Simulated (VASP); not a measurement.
Crystal: NaCrO2.

```xyz
4
Lattice="1.4954 0.8634 5.2541 -1.4954 0.8634 5.2541 0.0000 -1.7267 5.2541" Properties=species:S:1:pos:R:3 pbc="T T T"
Cr    0.0000    0.0000    0.0000
Na    0.0000    0.0000    7.8812
O     0.0000    0.0000   11.5507
O     0.0000    0.0000    4.2116
```

The cell is a database's computed one.

Base run:

| Item | Value |
| --- | --- |
| Program | VASP 6.6.1 |
| Functional | revPBE |
| Potentials or basis | VASP PAW PBE potentials, release 64 (Cr_pv, Na_pv, O) |
| Cutoff | 520 eV |
| k mesh | 10 × 10 × 10 |
| Occupations | fermi-dirac, width 0.05 eV |
| Spin | collinear spin, ferromagnetic start |
| Starting moments | [3.0, 0.0, 0.0, 0.0] μB |

Its results: band gap on the k mesh 1.44 eV, indirect (least direct gap 1.67 eV); net moment 3.00 μB per cell.

Question: The run is repeated on the same cell with these changes: functional from revPBE to BLYP. What comes out?

Answer: Band gap on the k mesh 1.24 eV, indirect (least direct gap 1.46 eV); net moment 3.00 μB per cell; site moments Cr +2.80; Na -0.00; O +0.03 μB.

Caveats: a cell with one magnetic atom can't hold antiferromagnetic order, which such compounds often take.

Wall time of the runs with 4 atoms in the input: BLYP band structure, 15 min; revPBE band structure, 16 min. They ran on one MPI rank of Intel Xeon Platinum 8259CL (Skylake/Cascade Lake). Launch command: `mpirun -np 1 vasp_std > vasp.out`. Each time covers all that its run computed. The hosts were shared with other jobs, which can slow a run.
